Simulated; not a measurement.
# InTe (Fm-3m): notebook

One crystal, InTe, is run at these levels: PBE0; tasks: single point, equation of state.

Everything below comes from runs of the program. Logs are shortened: lines on timing, memory, paths and dates and some standing lists are left out, and cuts for length are marked.

### 1 The crystal as given

The structure is cubic, space group Fm-3m (No. 225). The conventional cell has a = 6.160 Å, b = 6.160 Å, c = 6.160 Å, α = 90.00°, β = 90.00°, γ = 90.00°. Around Te (site symmetry m-3m) lie 6 In at 3.08 Å. In (site symmetry m-3m) has 6 Te at 3.08 Å as nearest neighbours.

### 2 Single point, PBE0, 27.47 Å³/atom (volume scaled by 0.94)

The input, input:

```
crystal:
  lattice:
    - [0.0, 3.0171252148, 3.0171252148]
    - [3.0171252148, 0.0, 3.0171252148]
    - [3.0171252148, 3.0171252148, 0.0]
  atoms:
    - { symbol: Te, position: [0.5, 0.5, 0.5] }
    - { symbol: In, position: [0.0, 0.0, 0.0] }
hamiltonian:
  xc: pbe0
  pseudopotentials: { kind: paw }
kpoints:
  mp_grid: { grid: [4, 4, 4] }
scf:
  occupations: { method: fermi_dirac, width: 0.05 }
output:
  forces: true
  stress: true
  eigenvalues: true
```

Potentials or basis: built-in PAW.

What it wrote:

```text
Warning: output.stress: scf.convergence.dr2_threshold = 1e-7 eV (the SCF's general default) is looser than the 2e-10 eV advised for a printed stress (1e-10 eV for each atom of the cell: 2). What an SCF threshold leaves in a stress goes as its square root, and in the free energy as the threshold itself, and one threshold admits the most on a small cell: of the crystals measured, under no hybrid functional and no lock of the moments, on runs that ended without the residual-converged pass, on stresses that held no estimate of that error, the worst erred by over 100 MPa in a component at 1e-7 eV an atom and by under 5 at 1e-10. Set scf.convergence.dr2_threshold to 2e-10 eV or tighter. The threshold is an SCF's pass mark: one that does not reach it within its budget of iterations ends unconverged, or closes short of it on a stop that the run arms, and scf.convergence.dr2_threshold's page says what that costs each kind of run
Warning: output.stress: scf.exx.energy_threshold = 1e-6 eV is looser than the 2e-8 eV advised for a stress under a hybrid functional (1e-8 eV for each atom of the cell: 2). Every SCF of the exchange loop can meet its threshold on dr2 while the loop round them stops early: no threshold on dr2 bounds what that leaves in the stress. Set scf.exx.energy_threshold to 2e-8 eV or tighter. The threshold is the loop's pass mark: a loop that does not reach it within its budget of cycles ends unconverged, and scf.exx.energy_threshold's page has the law
GPUs: using 1 of 1 available (devices: 1).
Engine: dft, x86_64-unknown-linux-gnu
Pseudopotentials: kind: paw
Pseudopotential: Te, paw, valence charge 16, recommended cutoff 420 eV (normal), Te.paw
Pseudopotential: In, paw, valence charge 13, recommended cutoff 420 eV (normal), In.paw
Functional definition: PBE0
  parameter a = 0.25
  parameter kappa = 0.804
  parameter beta = 0.06672455060314922
  exchange = (1 - a)*pbe_x(kappa = kappa, mu = beta*pi^2/3) + a*exact_x
  correlation = pbe_c(beta = beta)
device memory: the entry about to start is reckoned to put 0.7 GiB on a device that reports 59.0 GiB free (of which the cap on the GPU budget leaves the run 18.0 GiB)
GPU FFT provider: cuFFT
GPU libraries: cuBLAS 13.8.2, cuFFT 12.4.0, cuSOLVER 12.3.4
Crystal: 2 atoms, lattice volume = 54.930 Å³
Basis set: ecut = 420 eV, 1067 PW (Γ), exchange–correlation on 60×60×60 points (8 copies of the dense FFT grid, shifted against one another)
Bands: 19, of which v1, the nominal top of the filled ones, is band 15 counted from 1 (14 counted from 0)
Symmetry: 48 space group operations
Space group: Fm-3m (ITA 225), of the structure as read, at distance tolerance 3.8e-5 Å
k-points: 8 of 64
Non-local potential: Te, projectors of the file, l = 0: 2, l = 1: 2, l = 2: 2, l = 3: 2
Non-local potential: In, projectors of the file, l = 0: 2, l = 1: 2, l = 2: 2, l = 3: 2
PAW form: soft (Blöchl's): semilocal exchange-correlation on the pseudo side does not see the compensation charge
PAW frozen core: Te, regenerated for the run's functional, and the local potential with it (the file was generated under x = pbe(κ = 0.804, μ = 0.2195149727645171), c = pbe(β = 0.06672455060314922))
PAW frozen core: In, regenerated for the run's functional, and the local potential with it (the file was generated under x = pbe(κ = 0.804, μ = 0.2195149727645171), c = pbe(β = 0.06672455060314922))
PAW one-centre angular grid: Te, 590 points (default); XC on 64 Gauss nodes
PAW one-centre angular grid: In, 590 points (default); XC on 64 Gauss nodes
Initial density: superposition of atomic densities (neutral atoms: chi_scale 0, normalization atom), corrected by the library's trained network
Initial wavefunctions: pseudopotential atomic-orbital guess
GPU buffer pool allocated for 27000 grid points (all kernels)
GPU transforms: local potential and band sums: pruned to the plane-wave sphere, on 30×30×30
Functional: x = pbe(κ = 0.804, μ = 0.2195149727645171), c = pbe(β = 0.06672455060314922), warm-up for x = 0.75 pbe(κ = 0.804, μ = 0.2195149727645171) + 0.25 exact, c = pbe(β = 0.06672455060314922)
SCF iter   1: F=—  HF=-12578.342266 eV  |F-HF|=—  |Δ(HF+E_count)|=         —  Δρ=1.42e-3  dr2=5.42e-4  ethr=1.77e-3  ⟨swp⟩=9.4  Hψ=642  notcnv=0
preconditioner: auto → none  [insulator: Δε(μ)=1.168 eV  Ē_g=14.683 eV  σ=0.050 eV  W_gap=0.67  n_scr=14 (ndim 8)  ℏωp=21.8 eV  f_vac=0.006  D(μ)=0.84/eV (n_scr^D=0)]
SCF iter   2: F=—  HF=-12578.343086 eV  |F-HF|=—  |Δ(HF+E_count)|=   8.20e-4  Δρ=6.45e-4  dr2=1.09e-4  ethr=1.87e-6  ⟨swp⟩=5.0  Hψ=502  notcnv=0
iter 3 solved again at ethr=1.17e-8 eV; its pass at ethr=3.77e-7 eV (dr2=3.40e-6 eV) is discarded
SCF iter   3: F=—  HF=-12578.343163 eV  |F-HF|=—  |Δ(HF+E_count)|=   7.75e-5  Δρ=6.77e-5  dr2=3.91e-6  ethr=1.17e-8  ⟨swp⟩=4.0  Hψ=672  notcnv=0
SCF iter   4: F=—  HF=-12578.343163 eV  |F-HF|=—  |Δ(HF+E_count)|=   3.34e-7  Δρ=2.19e-5  dr2=1.41e-7  ethr=1.17e-8  ⟨swp⟩=3.4  Hψ=327  notcnv=0
SCF iter   5: F=—  HF=-12578.343163 eV  |F-HF|=—  |Δ(HF+E_count)|=   3.72e-7  Δρ=8.83e-6  dr2=2.26e-8  ethr=4.87e-10  ⟨swp⟩=4.0  Hψ=398  notcnv=0
SCF iter   6: F=—  HF=-12578.343163 eV  |F-HF|=—  |Δ(HF+E_count)|=   1.27e-8  Δρ=2.24e-6  dr2=1.31e-9  ethr=7.79e-11  ⟨swp⟩=3.0  Hψ=354  notcnv=0
SCF iter   7: F=-12578.343163 eV  HF=-12578.343163 eV  |F-HF|=3.64e-11  |Δ(HF+E_count)|=  2.55e-10  Δρ=3.54e-7  dr2=5.53e-11  ethr=4.53e-12  ⟨swp⟩=3.9  Hψ=360  notcnv=0
SCF 1 converged in 7 iterations: F = -12578.343163 eV  dr2 = 5.53e-11
device memory: the entry about to start is reckoned to put 1.3 GiB on a device that reports 55.7 GiB free (of which the cap on the GPU budget leaves the run 18.0 GiB)
GPU FFT provider: cuFFT
GPU libraries: cuBLAS 13.8.2, cuFFT 12.4.0, cuSOLVER 12.3.4
Initial density: handed on by an earlier stage of this run
Initial wavefunctions: those handed on with the density
GPU buffer pool allocated for 27000 grid points (all kernels)
GPU transforms: local potential and band sums: pruned to the plane-wave sphere, on 30×30×30
Functional: x = 0.75 pbe(κ = 0.804, μ = 0.2195149727645171) + 0.25 exact, c = pbe(β = 0.06672455060314922)
Exchange kernel: α = 0.2500, full range, Wigner–Seitz truncation, v(0) = 8015.0355 eV·Å³, q-mesh 4×4×4, nearest image of the exchange supercell L = 17.07 Å, pair-density grid 18×18×18, without the augmentation charges, whose exchange is taken in its separable form by FFT convolution over the k-point mesh (sized by the pseudopotential files, 24×24×24 at the most), smooth part of the exact exchange by density-matrix convolution in up to 1.40 GiB of GPU memory as planned if the GPU has room (build and FFT work areas not counted)
Frozen-core exchange: fock
iter 1 solved again at ethr=2.38e-5 eV; its pass at ethr=1.00e-1 eV (dr2=6.89e-3 eV) is discarded
SCF iter   1: F=—  HF=-12585.161645 eV  |F-HF|=—  |Δ(HF+E_count)|=         —  Δρ=4.65e-3  dr2=7.19e-3  ethr=2.38e-5  ⟨swp⟩=4.9  Hψ=897  notcnv=0
preconditioner: auto → none  [insulator: Δε(μ)=1.558 eV  Ē_g=17.340 eV  σ=0.050 eV  W_gap=0.67  n_scr=14 (ndim 8)  ℏωp=21.8 eV  f_vac=0.003  D(μ)=0.83/eV (n_scr^D=0)]
SCF iter   2: F=—  HF=-12585.160004 eV  |F-HF|=—  |Δ(HF+E_count)|=   1.64e-3  Δρ=1.59e-3  dr2=1.65e-3  ethr=2.15e-5  ⟨swp⟩=3.0  Hψ=308  notcnv=0
SCF iter   3: F=—  HF=-12585.159889 eV  |F-HF|=—  |Δ(HF+E_count)|=   1.15e-4  Δρ=3.39e-4  dr2=8.85e-4  ethr=2.61e-6  ⟨swp⟩=2.2  Hψ=270  notcnv=0
SCF iter   4: F=—  HF=-12585.159887 eV  |F-HF|=—  |Δ(HF+E_count)|=   1.84e-6  Δρ=3.91e-5  dr2=8.55e-4  ethr=1.10e-7  ⟨swp⟩=3.5  Hψ=316  notcnv=0
SCF iter   5: F=—  HF=-12585.165800 eV  |F-HF|=—  |Δ(HF+E_count)|=   5.91e-3  Δρ=7.44e-4  dr2=2.07e-4  ethr=1.97e-9  ⟨swp⟩=6.0  Hψ=749  notcnv=0
SCF iter   6: F=—  HF=-12585.165742 eV  |F-HF|=—  |Δ(HF+E_count)|=   5.76e-5  Δρ=3.37e-5  dr2=2.22e-5  ethr=1.97e-9  ⟨swp⟩=5.1  Hψ=517  notcnv=0
SCF iter   7: F=-12585.165866 eV  HF=-12585.165869 eV  |F-HF|=2.51e-6  |Δ(HF+E_count)|=   1.27e-4  Δρ=1.13e-4  dr2=5.73e-6  ethr=9.20e-10  ⟨swp⟩=5.1  Hψ=594  notcnv=0
SCF 2 stopped early in 7 iterations: F = -12585.165866 eV  dr2 = 5.73e-6
hybrid outer 1: dexx = +6.886e-3 eV, tail = 6.03e-5 eV
GPU FFT provider: cuFFT
GPU libraries: cuBLAS 13.8.2, cuFFT 12.4.0, cuSOLVER 12.3.4
GPU buffer pool allocated for 27000 grid points (all kernels)
GPU transforms: local potential and band sums: pruned to the plane-wave sphere, on 30×30×30
Exchange kernel: α = 0.2500, full range, Wigner–Seitz truncation, v(0) = 8015.0355 eV·Å³, q-mesh 4×4×4, nearest image of the exchange supercell L = 17.07 Å, pair-density grid 18×18×18, without the augmentation charges, whose exchange is taken in its separable form by FFT convolution over the k-point mesh (sized by the pseudopotential files, 24×24×24 at the most), smooth part of the exact exchange by density-matrix convolution in up to 1.40 GiB of GPU memory as planned if the GPU has room (build and FFT work areas not counted)
Frozen-core exchange: fock
SCF iter   1: F=—  HF=-12585.165756 eV  |F-HF|=—  |Δ(HF+E_count)|=         —  Δρ=3.54e-5  dr2=3.62e-6  ethr=1.04e-6  ⟨swp⟩=2.9  Hψ=315  notcnv=0
preconditioner: auto → none  [insulator: Δε(μ)=1.552 eV  Ē_g=17.325 eV  σ=0.050 eV  W_gap=0.67  n_scr=14 (ndim 8)  ℏωp=21.8 eV  f_vac=0.003  D(μ)=0.83/eV (n_scr^D=0)]
SCF iter   2: F=—  HF=-12585.165756 eV  |F-HF|=—  |Δ(HF+E_count)|=   7.46e-8  Δρ=1.41e-5  dr2=2.40e-6  ethr=5.00e-9  ⟨swp⟩=4.0  Hψ=429  notcnv=0
SCF iter   3: F=—  HF=-12585.165756 eV  |F-HF|=—  |Δ(HF+E_count)|=   5.31e-8  Δρ=2.35e-6  dr2=2.26e-6  ethr=4.61e-10  ⟨swp⟩=3.4  Hψ=356  notcnv=0
SCF iter   4: F=—  HF=-12585.165800 eV  |F-HF|=—  |Δ(HF+E_count)|=   4.42e-5  Δρ=1.80e-5  dr2=1.57e-7  ethr=8.00e-12  ⟨swp⟩=5.1  Hψ=651  notcnv=0
SCF iter   5: F=—  HF=-12585.165800 eV  |F-HF|=—  |Δ(HF+E_count)|=   5.78e-8  Δρ=8.89e-7  dr2=1.40e-8  ethr=8.00e-12  ⟨swp⟩=4.2  Hψ=469  notcnv=0
SCF iter   6: F=-12585.165800 eV  HF=-12585.165800 eV  |F-HF|=2.32e-9  |Δ(HF+E_count)|=   1.07e-7  Δρ=2.53e-6  dr2=3.78e-9  ethr=1.00e-12  ⟨swp⟩=5.1  Hψ=480  notcnv=0
SCF 3 converged in 6 iterations: F = -12585.165800 eV  dr2 = 3.78e-9
  Residual-converged pass: ⟨swp⟩=2.0  Hψ=194  notcnv=0  max |occ|·‖R‖ = 2.3e-6 eV (tolerance 2.4e-6 eV)  dr2=3.78e-9  dr2_onsite=3.08e-10  max |Δocc| = 3.5e-23
hybrid outer 2: dexx = +2.451e-7 eV, tail = 1.39e-8 eV, Δε = 3.65e-3 eV (about 1.39e-4 eV left of the loop's levels)
hybrid SCF converged: 2 outer / 13 inner (+7 warm-up), last move |dexx| = 2.45e-7 eV, tail = 1.39e-8 eV
Stability not checked: this state was not tested for a lower state beside it, because the functional holds exact exchange (a hybrid, or Hartree-Fock), whose exchange loop this test does not read (fock_operator; see scf.lower_state_search)
Free energy (F): -12585.165800 eV
Frozen-core exchange: fock
Harris-Foulkes:  -12585.165800 eV  (|F-HF|=2.32e-9)
Internal energy: -12585.159831 eV  (E = F + TS)
E sigma→0 (E₀):  -12585.162815 eV
Entropy (-TS):   -0.005969 eV (-2.985 meV/atom)
Fermi energy:    10.019584 eV
--- Per-component energies (eV) ---
  E_band       = -321.367492
  E_kinetic    = 424.198301
  E_local      = -2225.197717  (includes V_loc(G=0)·N_el)
  E_nonlocal   = 55.709714
  E_hartree    = 1190.634887
  E_xc         = -262.272510
  E_vxc        = -158.558258  (∫ρ·V_xc dr)
  E_exx        = -89.464064  (= α·E_x^exact, valence–valence)
  E_paw        = -8813.279377  (= ΣΔE_a)
  E_vpaw       = -619.863188  (= ΣTr[D̂ρ^β])
  E_aug_tail   = -0.000156  (compensation charges beyond the density's cutoff)
  E_ewald      = -2865.843956
  E_core_change = 0.355046  (= ΣΔE_core)
  E_smearing   = -0.005969  (= −TS)
  E_closure    = 0.000000  (closes the sum)
  Σ components = -12585.165800   (vs F -12585.165800, Δ=1.82e-12)
--- Forces (eV/Å), atoms counted from 1 ---
  atom   1  Te    -0.00000000     0.00000000    -0.00000000
  atom   2  In     0.00000000    -0.00000000    -0.00000000
  max |Σ_I F_I| component: 5.65e-30 eV/Å
--- Stress (GPa, compression-positive) ---
        4.581479       0.000000       0.000000
        0.000000       4.581479       0.000000
        0.000000       0.000000       4.581479
  P = ⅓ Tr σ = 4.5815 GPa (45.815 kbar)
--- Band table (eV; the first three rows and the last of 8) ---
  k-point 0: bands = ["-29.4933", "-29.4933", "-29.4825", "-29.4825", "-29.4825", "-6.5445", "-6.5445", "-6.5022", "-6.5022", "-6.5022", "-4.2097", "8.3057", "8.3057", "8.3057", "8.8239", "17.1216", "17.1216", "17.1216", "17.3356"]
  k-point 1: bands = ["-29.4931", "-29.4931", "-29.4823", "-29.4821", "-29.4821", "-6.5662", "-6.5662", "-6.5040", "-6.4870", "-6.4870", "-3.6006", "4.3052", "8.4256", "8.4256", "12.1310", "14.7103", "14.7103", "14.9409", "17.7224"]
  k-point 2: bands = ["-29.4928", "-29.4928", "-29.4817", "-29.4815", "-29.4815", "-6.5899", "-6.5899", "-6.5070", "-6.4701", "-6.4701", "-2.6766", "2.0262", "8.6338", "8.6338", "12.5181", "13.2446", "13.2446", "13.9623", "20.7832"]
  k-point 7: bands = ["-29.4934", "-29.4924", "-29.4819", "-29.4819", "-29.4805", "-6.7198", "-6.5601", "-6.4910", "-6.4910", "-6.4516", "-1.8790", "3.9168", "4.8661", "4.8661", "11.5377", "14.1022", "16.9488", "16.9488", "20.5932"]
```

Wall time 19 s (1 × NVIDIA H100 80GB HBM3 with 2 threads of AMD EPYC 7R13 (Zen 3), shared host); peak memory 1.7 GiB.

What came out:

```
Free energy            : -12585.1658 eV
Pressure               : 4.6 GPa
Band gap on the k mesh : none (metal or under the smearing width)
```

Caveat: the k mesh is coarse (spacing up to 0.45 Å⁻¹), so the values aren't converged, least of all with exact exchange; the PAW data sets come from PBE, with cores solved anew for the run's functional, which leaves a small shift of forces and pressure; the thresholds are loose for stress.

### 3 Single point, PBE0, 28.05 Å³/atom (volume scaled by 0.96)

input: that of step 2 with these lines changed.

```diff
@@ -2,5 +2,5 @@
   lattice:
-    - [0.0, 3.0171252148, 3.0171252148]
-    - [3.0171252148, 0.0, 3.0171252148]
-    - [3.0171252148, 3.0171252148, 0.0]
+    - [0.0, 3.0383732756, 3.0383732756]
+    - [3.0383732756, 0.0, 3.0383732756]
+    - [3.0383732756, 3.0383732756, 0.0]
   atoms:
@@ -19 +19,5 @@
   eigenvalues: true
+  write_density: true
+  write_potential: true
+  elf: true
+  volumetric_format: npy
```

Potentials or basis: built-in PAW.

It took 23 s on 1 × NVIDIA H100 80GB HBM3 with 2 threads of AMD EPYC 7R13 (Zen 3), shared host; peak memory 1.7 GiB.

It converged, with:

```yaml
Free_energy: -12585.1939 eV
Pressure: 3.1 GPa
Band_gap_on_the_k_mesh: none (metal or under the smearing width)
```

Caveat: the k mesh is coarse (spacing up to 0.45 Å⁻¹), so the values aren't converged, least of all with exact exchange; the PAW data sets come from PBE, with cores solved anew for the run's functional, which leaves a small shift of forces and pressure; the thresholds are loose for stress.

### 4 Single point, PBE0, 28.63 Å³/atom (volume scaled by 0.98)

The input, input:

```
crystal:
  lattice:
    - [0.0, 3.0593282362, 3.0593282362]
    - [3.0593282362, 0.0, 3.0593282362]
    - [3.0593282362, 3.0593282362, 0.0]
  atoms:
    - { symbol: Te, position: [0.5, 0.5, 0.5] }
    - { symbol: In, position: [0.0, 0.0, 0.0] }
hamiltonian:
  xc: pbe0
  pseudopotentials: { kind: paw }
kpoints:
  mp_grid: { grid: [4, 4, 4] }
scf:
  occupations: { method: fermi_dirac, width: 0.05 }
output:
  forces: true
  stress: true
  eigenvalues: true
```

Wall time 18 s (1 × NVIDIA H100 80GB HBM3 with 2 threads of AMD EPYC 7R13 (Zen 3), shared host); peak memory 1.6 GiB.

Results (log left out):

* Free energy: -12585.2121 eV
* Pressure: 1.9 GPa
* Band gap on the k mesh: none (metal or under the smearing width)

Caveat: the k mesh is coarse (spacing up to 0.44 Å⁻¹), so the values aren't converged, least of all with exact exchange; the PAW data sets come from PBE, with cores solved anew for the run's functional, which leaves a small shift of forces and pressure; the thresholds are loose for stress.

### 5 Single point, PBE0, 29.22 Å³/atom

input: that of step 4 with these lines changed.

```diff
@@ -2,5 +2,5 @@
   lattice:
-    - [0.0, 3.0593282362, 3.0593282362]
-    - [3.0593282362, 0.0, 3.0593282362]
-    - [3.0593282362, 3.0593282362, 0.0]
+    - [0.0, 3.08, 3.08]
+    - [3.08, 0.0, 3.08]
+    - [3.08, 3.08, 0.0]
   atoms:
```

Run time: 16 s. Hardware: 1 × NVIDIA H100 80GB HBM3 with 2 threads of AMD EPYC 7R13 (Zen 3), shared host; peak memory 1.7 GiB.

It converged, with:

* Free energy: -12585.2216 eV
* Pressure: 0.7 GPa
* Band gap on the k mesh: none (metal or under the smearing width)

Caveat: the k mesh is coarse (spacing up to 0.44 Å⁻¹), so the values aren't converged, least of all with exact exchange; the PAW data sets come from PBE, with cores solved anew for the run's functional, which leaves a small shift of forces and pressure; the thresholds are loose for stress.

### 6 Single point, PBE0, 29.80 Å³/atom (volume scaled by 1.02)

input: that of step 5 with these lines changed.

```diff
@@ -2,5 +2,5 @@
   lattice:
-    - [0.0, 3.08, 3.08]
-    - [3.08, 0.0, 3.08]
-    - [3.08, 3.08, 0.0]
+    - [0.0, 3.1003979454, 3.1003979454]
+    - [3.1003979454, 0.0, 3.1003979454]
+    - [3.1003979454, 3.1003979454, 0.0]
   atoms:
@@ -19 +19,5 @@
   eigenvalues: true
+  write_density: true
+  write_potential: true
+  elf: true
+  volumetric_format: npy
```

Potentials or basis: built-in PAW.

It took 14 s on 1 × NVIDIA H100 80GB HBM3 with 2 threads of AMD EPYC 7R13 (Zen 3), shared host; peak memory 1.7 GiB.

The run converged. Its results:

- Free energy: -12585.2234 eV
- Pressure: -0.3 GPa
- Band gap on the k mesh: none (metal or under the smearing width)

Caveat: the k mesh is coarse (spacing up to 0.44 Å⁻¹), so the values aren't converged, least of all with exact exchange; the PAW data sets come from PBE, with cores solved anew for the run's functional, which leaves a small shift of forces and pressure; the thresholds are loose for stress.

### 7 Single point, PBE0, 30.39 Å³/atom (volume scaled by 1.04)

input: that of step 6 with these lines changed.

```diff
@@ -2,5 +2,5 @@
   lattice:
-    - [0.0, 3.1003979454, 3.1003979454]
-    - [3.1003979454, 0.0, 3.1003979454]
-    - [3.1003979454, 3.1003979454, 0.0]
+    - [0.0, 3.1205309638, 3.1205309638]
+    - [3.1205309638, 0.0, 3.1205309638]
+    - [3.1205309638, 3.1205309638, 0.0]
   atoms:
```

Wall time 13 s (1 × NVIDIA H100 80GB HBM3 with 2 threads of AMD EPYC 7R13 (Zen 3), shared host); peak memory 1.7 GiB.

The run converged. Its results:

```
Free energy            : -12585.2182 eV
Pressure               : -1.2 GPa
Band gap on the k mesh : none (metal or under the smearing width)
```

Caveat: the k mesh is coarse (spacing up to 0.44 Å⁻¹), so the values aren't converged, least of all with exact exchange; the PAW data sets come from PBE, with cores solved anew for the run's functional, which leaves a small shift of forces and pressure; the thresholds are loose for stress.

### 8 Single point, PBE0, 30.97 Å³/atom (volume scaled by 1.06)

The input, input:

```
crystal:
  lattice:
    - [0.0, 3.1404074931, 3.1404074931]
    - [3.1404074931, 0.0, 3.1404074931]
    - [3.1404074931, 3.1404074931, 0.0]
  atoms:
    - { symbol: Te, position: [0.5, 0.5, 0.5] }
    - { symbol: In, position: [0.0, 0.0, 0.0] }
hamiltonian:
  xc: pbe0
  pseudopotentials: { kind: paw }
kpoints:
  mp_grid: { grid: [4, 4, 4] }
scf:
  occupations: { method: fermi_dirac, width: 0.05 }
output:
  forces: true
  stress: true
  eigenvalues: true
```

Wall time 17 s (1 × NVIDIA H100 80GB HBM3 with 2 threads of AMD EPYC 7R13 (Zen 3), shared host); peak memory 1.6 GiB.

The run converged. Its results:

```yaml
Free_energy: -12585.2068 eV
Pressure: -1.9 GPa
Band_gap_on_the_k_mesh: none (metal or under the smearing width)
```

Caveat: the k mesh is coarse (spacing up to 0.43 Å⁻¹), so the values aren't converged, least of all with exact exchange; the PAW data sets come from PBE, with cores solved anew for the run's functional, which leaves a small shift of forces and pressure; the thresholds are loose for stress.

### 9 Equation of state, PBE0

Potentials or basis: built-in PAW.

This step only gathers the single runs of the series.

What came out:

| Quantity | Value |
| --- | --- |
| Equilibrium volume | 29.65 Å³/atom |
| Bulk modulus | 50 GPa |
| Pressure derivative of the bulk modulus | 4.8 |

Energy against volume, from the lowest point:
```
volume (Å³/atom)  energy (meV/atom)
          27.465              28.80
          28.049              14.77
          28.634               5.64
          29.218               0.90
          29.802               0.00
          30.387               2.59
          30.971               8.28
```

Caveat: the k mesh is coarse (spacing up to 0.44 Å⁻¹), so the values aren't converged, least of all with exact exchange; the PAW data sets were made with another functional, which shifts forces and pressure a little.
